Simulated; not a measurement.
# LaHg2 (P-3m1): convergence with wavefunction cutoff

Aim: find how far wavefunction cutoff must go before the results for LaHg2 settle, at PBEsol. This setting moves, with any that are tied to it; all else stays.

All numbers are computed with an electronic-structure code; they aren't measurements. Logs are shortened: lines on timing, memory, paths and dates and some standing lists are left out, and cuts for length are marked.

## 1. The structure

It takes space group P-3m1 (No. 164, trigonal). Conventional cell: a = 4.960 Å, b = 4.960 Å, c = 3.650 Å, α = 90.00°, β = 90.00°, γ = 120.00°. Hg (site symmetry 3m) is surrounded by 3 Hg at 2.89 Å and 3 La at 3.30 Å. La (site symmetry -3m) is surrounded by 12 Hg at 3.30 to 3.50 Å and 2 La at 3.65 Å.

## 2. With wavefunction cutoff 200 eV

Input file input.yaml:

```yaml
crystal:
  lattice:
    - [4.96, 0.0, 0.0]
    - [-2.48, 4.2954860028, 0.0]
    - [0.0, 0.0, 3.65]
  atoms:
    - { symbol: Hg, position: [0.6666666667, 0.3333333333, 0.55] }
    - { symbol: Hg, position: [0.3333333333, 0.6666666667, 0.45] }
    - { symbol: La, position: [0.0, 0.0, 0.0] }
hamiltonian:
  xc: pbesol
  pseudopotentials: { kind: paw_fr }
magnetization:
  noncollinear: true
  spin_orbit: true
kpoints:
  mp_grid: { grid: [5, 5, 6] }
scf:
  occupations: { method: gaussian, width: 0.05 }
output:
  forces: true
  stress: true
  eigenvalues: true
basis:
  ecutwfc: "200 eV"
```

Potentials or basis: built-in PAW.

Run with:

```
> dft run input.yaml --threads 2 --pin off --max-ram 5632MiB --backend cpu --events-out ev --progress --plain --runs-dir out
```

Wall time 4.3 s (2 threads of Arm Neoverse V2, shared host); peak memory 0.5 GiB.

What came out:

```
Free energy            : -33561.8057 eV
Pressure               : -1.6 GPa
Largest force          : 0.357 eV/Å
Band gap on the k mesh : none (metal or under the smearing width)
```

## 3. With wavefunction cutoff 250 eV

Edit input.yaml of step 2 so:

```diff
@@ -24,2 +24,2 @@
 basis:
-  ecutwfc: "200 eV"
+  ecutwfc: "250 eV"
```

Potentials or basis: built-in PAW.

Run with:

```
> dft run input.yaml --threads 2 --pin off --max-ram 5632MiB --backend cpu --events-out ev --progress --plain --runs-dir out
```

Wall time 5.1 s (2 threads of Arm Neoverse V2, shared host); peak memory 0.53 GiB.

What came out:

| Property | Result |
| --- | --- |
| Free energy | -33580.8818 eV |
| Pressure | -0.3 GPa |
| Largest force | 0.265 eV/Å |
| Band gap on the k mesh | none (metal or under the smearing width) |

## 4. With wavefunction cutoff 300 eV

Edit input.yaml of step 3 so:

```diff
@@ -24,2 +24,2 @@
 basis:
-  ecutwfc: "250 eV"
+  ecutwfc: "300 eV"
```

Run with:

```
> dft run input.yaml --threads 2 --pin off --max-ram 5632MiB --backend cpu --events-out ev --progress --plain --runs-dir out
```

Wall time 7.4 s (2 threads of Arm Neoverse V2, shared host); peak memory 0.57 GiB.

Results:

| Item | Value |
| --- | --- |
| Free energy | -33583.7750 eV |
| Pressure | -1.7 GPa |
| Largest force | 0.308 eV/Å |
| Band gap on the k mesh | none (metal or under the smearing width) |

## 5. With wavefunction cutoff 350 eV

Edit input.yaml of step 4 so:

```diff
@@ -24,2 +24,2 @@
 basis:
-  ecutwfc: "300 eV"
+  ecutwfc: "350 eV"
```

Run with:

```
> dft run input.yaml --threads 2 --pin off --max-ram 5632MiB --backend cpu --events-out ev --progress --plain --runs-dir out
```

Run time: 9 s. Hardware: 2 threads of Arm Neoverse V2, shared host; peak memory 0.6 GiB.

Results:

```yaml
Free_energy: -33584.0644 eV
Pressure: -1.7 GPa
Largest_force: 0.315 eV/Å
Band_gap_on_the_k_mesh: none (metal or under the smearing width)
```

## 6. With wavefunction cutoff 400 eV

Edit input.yaml of step 5 so:

```diff
@@ -24,2 +24,2 @@
 basis:
-  ecutwfc: "350 eV"
+  ecutwfc: "400 eV"
```

Potentials or basis: built-in PAW.

Run with:

```
> dft run input.yaml --threads 2 --pin off --max-ram 5632MiB --backend cpu --events-out ev --progress --plain --runs-dir out
```

It took 11 s on 2 threads of Arm Neoverse V2, shared host; peak memory 0.65 GiB.

It converged, with:

```yaml
Free_energy: -33584.0791 eV
Pressure: -1.7 GPa
Largest_force: 0.315 eV/Å
Band_gap_on_the_k_mesh: none (metal or under the smearing width)
```

## 7. With wavefunction cutoff 450 eV

Edit input.yaml of step 6 so:

```diff
@@ -24,2 +24,2 @@
 basis:
-  ecutwfc: "400 eV"
+  ecutwfc: "450 eV"
```

Run with:

```
> dft run input.yaml --threads 2 --pin off --max-ram 5632MiB --backend cpu --events-out ev --progress --plain --runs-dir out
```

Wall time 12 s (2 threads of Arm Neoverse V2, shared host); peak memory 0.68 GiB.

Results (log left out):

```yaml
Free_energy: -33584.0815 eV
Pressure: -1.7 GPa
Largest_force: 0.315 eV/Å
Band_gap_on_the_k_mesh: none (metal or under the smearing width)
```

## 8. With wavefunction cutoff 500 eV

Edit input.yaml of step 7 so:

```diff
@@ -24,2 +24,2 @@
 basis:
-  ecutwfc: "450 eV"
+  ecutwfc: "500 eV"
```

Run with:

```
> dft run input.yaml --threads 2 --pin off --max-ram 5632MiB --backend cpu --events-out ev --progress --plain --runs-dir out
```

Wall time 12 s (2 threads of Arm Neoverse V2, shared host); peak memory 0.73 GiB.

The run converged. Its results:

| Property | Result |
| --- | --- |
| Free energy | -33584.0829 eV |
| Pressure | -1.7 GPa |
| Largest force | 0.315 eV/Å |
| Band gap on the k mesh | none (metal or under the smearing width) |

## 9. With wavefunction cutoff 600 eV

Edit input.yaml of step 8 so:

```diff
@@ -24,2 +24,2 @@
 basis:
-  ecutwfc: "500 eV"
+  ecutwfc: "600 eV"
```

Potentials or basis: built-in PAW.

Run with:

```
> dft run input.yaml --threads 2 --pin off --max-ram 5632MiB --backend cpu --events-out ev --progress --plain --runs-dir out
```

It took 15 s on 2 threads of Arm Neoverse V2, shared host; peak memory 0.82 GiB.

The run converged. Its results:

```yaml
Free_energy: -33584.0835 eV
Pressure: -1.7 GPa
Largest_force: 0.315 eV/Å
Band_gap_on_the_k_mesh: none (metal or under the smearing width)
```

## 10. With wavefunction cutoff 800 eV

Edit input.yaml of step 9 so:

```diff
@@ -24,2 +24,2 @@
 basis:
-  ecutwfc: "600 eV"
+  ecutwfc: "800 eV"
```

Potentials or basis: built-in PAW.

Run with:

```
> dft run input.yaml --threads 2 --pin off --max-ram 5632MiB --backend cpu --events-out ev --progress --plain --runs-dir out
```

Output:

```text
Warning: RAYON_NUM_THREADS=2 ignored (pool sized by the plan → 2); use --threads N
Engine: dft, aarch64-unknown-linux-gnu
Pseudopotentials: kind: paw_fr
Pseudopotential: Hg, paw_fr, valence charge 20, recommended cutoff 420 eV (normal), Hg.paw#standard-fr
Pseudopotential: La, paw_fr, valence charge 11, recommended cutoff 420 eV (normal), La.paw#standard-fr
Functional definition: PBEsol
  exchange = pbesol_x
  correlation = pbesol_c
non-collinear run that drives no moment, with spin-orbit: no starting moment large enough to seed its density (crystal.atoms[].spin), no starting occupations that ask for one, no magnetisation constraint and no magnetic field, so the semilocal B_xc is pinned to zero
Crystal: 3 atoms, lattice volume = 77.765 Å³
[... 57 lines left out ...]
  E_smearing   = -0.003952  (= −TS)
  E_closure    = -0.000000  (closes the sum)
  Σ components = -33584.083809   (vs F -33584.083809, Δ=0.00e0)
--- Forces (eV/Å), atoms counted from 1 ---
  atom   1  Hg     0.00000000     0.00000000    -0.31491991
  atom   2  Hg     0.00000000     0.00000000     0.31491991
  atom   3  La     0.00000000     0.00000000     0.00000000
  max |Σ_I F_I| component: 0.00e0 eV/Å
--- Stress (GPa, compression-positive) ---
       -1.301314       0.000000       0.000000
       -0.000000      -1.301314       0.000000
        0.000000       0.000000      -2.632574
  P = ⅓ Tr σ = -1.7451 GPa (-17.451 kbar)
--- Band table (eV; the first three rows and the last of 24) ---
  k-point 0: bands = ["-100.5702", "-100.5702", "-100.5664", "-100.5664", "-62.6476", "-62.6476", "-62.6335", "-62.6335", "-44.3091", "-44.3091", "-44.2667", "-44.2667", "-44.2496", "-44.2496", "-44.2367", "-44.2367", "-18.4116", "-18.4116", "-3.7356", "-3.7356", "-1.4242", "-1.4242", "-1.0881", "-1.0881", "5.9345", "5.9345", "6.1165", "6.1165", "6.2646", "6.2646", "6.3771", "6.3771", "6.5831", "6.5831", "7.6363", "7.6363", "7.9863", "7.9863", "8.0861", "8.0861", "8.1635", "8.1635", "8.2624", "8.2624", "8.4693", "8.4693", "13.3498", "13.3498", "13.7710", "13.7710", "14.1332", "14.1332", "14.3765", "14.3765", "16.0348", "16.0348", "16.0912", "16.0912", "16.3012", "16.3012", "16.3542", "16.3542"]
  k-point 1: bands = ["-100.5702", "-100.5702", "-100.5664", "-100.5664", "-62.6476", "-62.6476", "-62.6335", "-62.6335", "-44.3090", "-44.3090", "-44.2674", "-44.2674", "-44.2503", "-44.2503", "-44.2366", "-44.2366", "-18.3888", "-18.3888", "-3.7779", "-3.7779", "-1.3876", "-1.3876", "-1.2954", "-1.2954", "6.0331", "6.0331", "6.1157", "6.1157", "6.2375", "6.2375", "6.3180", "6.3180", "6.9235", "6.9235", "7.6860", "7.6860", "7.9429", "7.9429", "8.0106", "8.0106", "8.1964", "8.1964", "8.2799", "8.2799", "8.4846", "8.4846", "13.7409", "13.7409", "14.1878", "14.1878", "14.2301", "14.2301", "14.9102", "14.9102", "15.9342", "15.9342", "16.0301", "16.0301", "16.0526", "16.0526", "16.3477", "16.3477"]
  k-point 2: bands = ["-100.5702", "-100.5702", "-100.5664", "-100.5664", "-62.6478", "-62.6478", "-62.6337", "-62.6337", "-44.3088", "-44.3088", "-44.2687", "-44.2687", "-44.2519", "-44.2519", "-44.2365", "-44.2365", "-18.3428", "-18.3428", "-3.8912", "-3.8912", "-1.6280", "-1.6280", "-1.3125", "-1.3125", "6.1092", "6.1092", "6.1535", "6.1535", "6.1707", "6.1707", "6.2044", "6.2044", "7.4428", "7.4428", "7.7069", "7.7069", "7.9134", "7.9134", "7.9577", "7.9577", "8.4163", "8.4163", "8.4864", "8.4864", "8.7009", "8.7009", "13.1678", "13.1678", "14.6596", "14.6596", "15.1252", "15.1252", "15.2265", "15.2265", "15.7419", "15.7419", "15.7754", "15.7754", "16.0056", "16.0056", "16.3783", "16.3783"]
  k-point 23: bands = ["-100.5687", "-100.5687", "-100.5679", "-100.5679", "-62.6422", "-62.6422", "-62.6393", "-62.6393", "-44.2936", "-44.2936", "-44.2742", "-44.2742", "-44.2585", "-44.2585", "-44.2410", "-44.2410", "-18.3165", "-18.3165", "-3.9653", "-3.9653", "-1.7509", "-1.7509", "-1.3452", "-1.3452", "5.9958", "5.9958", "6.0134", "6.0134", "6.2009", "6.2009", "6.3103", "6.3103", "7.4949", "7.4949", "7.7183", "7.7183", "8.0992", "8.0992", "8.3660", "8.3660", "8.5946", "8.5946", "8.8058", "8.8058", "9.9915", "9.9915", "10.7632", "10.7632", "13.7577", "13.7577", "14.0372", "14.0372", "14.4862", "14.4862", "16.0745", "16.0745", "16.1486", "16.1486", "16.2106", "16.2106", "16.3691", "16.3691"]
```

Run time: 23 s. Hardware: 2 threads of Arm Neoverse V2, shared host; peak memory 1 GiB.

What came out:

```
Free energy            : -33584.0838 eV
Pressure               : -1.7 GPa
Largest force          : 0.315 eV/Å
Band gap on the k mesh : none (metal or under the smearing width)
```

## 11. Result

| wavefunction cutoff | energy less the tightest run, at zero smearing (meV/atom) | pressure (GPa) | largest force (eV/Å) | SCF cycles | CPU time (s) | peak memory (GiB) |
| --- | --- | --- | --- | --- | --- | --- |
| 200 eV | 7426.46 | -1.65 | 0.357 | 10 | 8.4 | 0.5 |
| 250 eV | 1067.29 | -0.35 | 0.265 | 9 | 10 | 0.53 |
| 300 eV | 102.93 | -1.68 | 0.308 | 10 | 14 | 0.57 |
| 350 eV | 6.48 | -1.74 | 0.315 | 10 | 18 | 0.6 |
| 400 eV | 1.56 | -1.74 | 0.315 | 10 | 21 | 0.65 |
| 450 eV | 0.76 | -1.74 | 0.315 | 10 | 24 | 0.68 |
| 500 eV | 0.29 | -1.74 | 0.315 | 10 | 24 | 0.73 |
| 600 eV | 0.09 | -1.74 | 0.315 | 10 | 29 | 0.82 |
| 800 eV | 0.00 | -1.75 | 0.315 | 10 | 45 | 1 |

Against the tightest run, the energy stays within 1 meV/atom from 450 eV on; the pressure stays within 0.1 GPa from 300 eV on; the largest force stays within 0.005 eV/Å from 350 eV on. The tightest run that finished is the yardstick and may itself not be fully converged.

Caveats: the PAW data sets come from PBE, with cores solved anew for the run's functional, which leaves a small shift of forces and pressure.
